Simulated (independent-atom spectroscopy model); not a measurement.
**Electron backscattering and penetration of CaB₄**

Material: CaB₄, density 2.642 g/cm³ (from a DFT-relaxed cell). Simulated by single-scattering Monte Carlo in a thick homogeneous target (6000 tracks per energy, so values carry statistical noise): Dirac partial-wave elastic cross sections of free atoms and continuous slowing down by the Joy-Luo formula, without straggling or secondary electrons. Tracks are followed down to 3 % of the beam energy or 100 eV, whichever is larger.

Beam tilt 0° from the normal.

```
beam (keV)  backscatter coefficient  mean exit energy / beam energy  depth holding 99 % of tracks (nm)  median deposition depth (nm)  radius holding 90 % of exits (nm)
         7                     0.13                            0.60                                540                           210                                320
        15                     0.12                            0.60                               2000                           770                               1200
        50                     0.12                            0.57                              16000                          6300                              10000
```

Run: 1.9 s of CPU time on 1 thread of Intel(R) Xeon(R) Processor @ 2.60GHz (shared host), peak memory 0.87 GiB.
